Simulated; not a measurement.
## PbSe (Fm-3m): elastic constants by finite strains

Method: r²SCAN, all-electron LAPW, scalar-relativistic.

The cell comes from a PAW relaxation under the same functional.

Command:

```sh
dft run input.yaml --threads 1 --pin off --max-ram 2560MiB --backend cpu --events-out ev --progress --plain --runs-dir out
```

Input:

```yaml
crystal:
  lattice:
    - [0.0, 3.08970238931, 3.08970238931]
    - [3.08970238931, 0.0, 3.08970238931]
    - [3.08970238931, 3.08970238931, 0.0]
  atoms:
    - { symbol: Pb, position: [0.0, 0.0, 0.0] }
    - { symbol: Se, position: [0.5, 0.5, 0.5] }
kpoints:
  mp_grid: { grid: [8, 8, 8] }
scf:
  occupations: { method: fixed }
hamiltonian:
  xc: r2scan
  pseudopotentials: { kind: all_electron, lapw: { basis_error: 0.0005 } }
elastic:
  mode: relaxed_ion
  stencil: four_point
  amplitude: 0.005
```

Output (shortened where marked):

```
Warning: RAYON_NUM_THREADS=1 ignored (pool sized by the plan → 1); use --threads N
LAPW: plane waves up to 7.521 Å⁻¹, error target 5.0e-4 eV per atom; small_component_spin mean_spin; Se in spheres of 1.417 Å, 24 of its electrons in bands, Dirac shells []; Pb in spheres of 1.580 Å, 36 of its electrons in bands, ...
Engine: dft, x86_64-unknown-linux-gnu
Pseudopotentials: kind: all_electron
Pseudopotential: Pb, LAPW, valence charge 36, lapw/all_electron/scalar/gaussian/Pb, Koelling and Harmon's equation, gaussian nucleus
Pseudopotential: Se, LAPW, valence charge 24, lapw/all_electron/scalar/gaussian/Se, Koelling and Harmon's equation, gaussian nucleus
Functional definition: r2SCAN
  parameter k0 = 0.174
  parameter k1 = 0.065
  parameter a1 = 4.9479
  exchange = r2scan_x(k0 = k0, k1 = k1, a1 = a1)
  correlation = r2scan_c
davidson cushion auto → on  (no smearing: the cushion is to keep the highest requested band from converging to the state above it; pin scf.eigensolver.cushion to override)
Crystal: 2 atoms, lattice volume = 58.990 Å³
Basis set: ecut = 215.51576118632576 eV, 411 PW (Γ), exchange–correlation at level 3
[... 201 lines left out ...]
  where every solve meets its electron count the energy-path curvature estimates C_jj along a normal strain and C_jj − ¼(σ⁰_aa + σ⁰_bb) along a shear (ab), closely only under elastic.basis: deformed
  strain η (Voigt 11):  stress-route row diagonal C_11 = 127.37 GPa, energy-path curvature d²(F+E_count)/dδ²/Ω₀ = 127.38 GPa
    cells at ±δ against ±2δ: C11 127.44 and 127.65 GPa, apart by 0.16 % of the column's largest entry
         δ    σ_11 (GPa)             F (eV)   n_scf  n_hpsi   n_pw
    -1.000e-2      -1.3234     -634272.7497953      10   84006    444   relax 0 steps, max|allowed force component| 9.86e-32 eV/Å
    -5.000e-3      -0.6212     -634272.7515786       9   78072    444   relax 0 steps, max|allowed force component| 5.92e-31 eV/Å
     5.000e-3       0.6532     -634272.7514686       9   78071    444   relax 0 steps, max|allowed force component| 2.56e-30 eV/Å
     1.000e-2       1.2295     -634272.7497298      10   83849    444   relax 0 steps, max|allowed force component| 7.89e-31 eV/Å
  strain η (Voigt 23):  stress-route row diagonal C_44 = 18.31 GPa, energy-path curvature d²(F+E_count)/dδ²/Ω₀ = 18.29 GPa
    cells at ±δ against ±2δ: C44 18.31 and 18.31 GPa, apart by 0.01 % of the column's largest entry
         δ    σ_23 (GPa)             F (eV)   n_scf  n_hpsi   n_pw
    -1.000e-2      -0.1831     -634272.7517733      10  136224    444   relax 0 steps, max|allowed force component| 2.76e-30 eV/Å
    -5.000e-3      -0.0915     -634272.7520258       9  126031    444   relax 0 steps, max|allowed force component| 3.16e-30 eV/Å
     5.000e-3       0.0915     -634272.7520258       9  126090    444   relax 0 steps, max|allowed force component| 9.37e-30 eV/Å
     1.000e-2       0.1831     -634272.7517733      10  136262    444   relax 0 steps, max|allowed force component| 9.86e-31 eV/Å
```

The run converged.

### Strained cells

Elastic constants of a crystal by Kohn-Sham DFT: slopes of the stress over finite engineering strains of the given cell, Voigt indices, Cartesian axes as in the input; stress of each strained cell less that at rest, tension positive.

```csv
strain component,strain,stress xx (GPa),stress yy (GPa),stress zz (GPa),stress yz (GPa),stress xz (GPa),stress xy (GPa),relaxation steps
xx,-0.01,-1.36,-0.1335,-0.1335,0,0,0,0
xx,-0.005,-0.6582,-0.0666,-0.0666,0,0,0,0
xx,0.005,0.6162,0.0662,0.0662,0,0,0,0
xx,0.01,1.192,0.132,0.132,0,0,0,0
yz,-0.01,0.0016,-0.0008,-0.0008,-0.1831,0,0,0
yz,-0.005,0.0004,-0.0002,-0.0002,-0.0915,0,0,0
yz,0.005,0.0004,-0.0002,-0.0002,0.0915,0,0,0
yz,0.01,0.0016,-0.0008,-0.0008,0.1831,0,0,0
```

### Elastic constants

| Quantity | Value |
| --- | --- |
| Pressure at rest | -0.037 GPa |
| Least elastic eigenvalue | 18.31 GPa |
| Elastically stable | yes |

| index | elastic (GPa) |
| --- | --- |
| 11 | 127.4 |
| 12 | 13.27 |
| 44 | 18.31 |

**Elastic moduli**

Hill averages of a grain aggregate, Debye temperature from the mean sound speed over directions.

- Bulk modulus: 51.31 GPa
- Shear modulus: 29.47 GPa
- Young modulus: 74.2 GPa
- Poisson ratio: 0.259
- Bulk over shear modulus: 1.741
- Elastic anisotropy index: 1.724
- Least young modulus: 49.08 GPa
- Largest young modulus: 124.9 GPa
- Longitudinal sound speed: 3354 m/s
- Transverse sound speed: 1913 m/s
- Elastic debye temperature: 197.9 K
- Linear compressibility (x, y, z): 6.497, 6.497, 6.497 1/TPa
- Zener ratio: 0.3209
- Cauchy pressure: -5.04 GPa

Caveats: no spin-orbit coupling on heavy atoms.

Cost: 2.2 min on 1 thread of AMD EPYC 9R45 96-Core Processor (Zen 5), with other jobs on the host, peak memory 0.67 GiB.
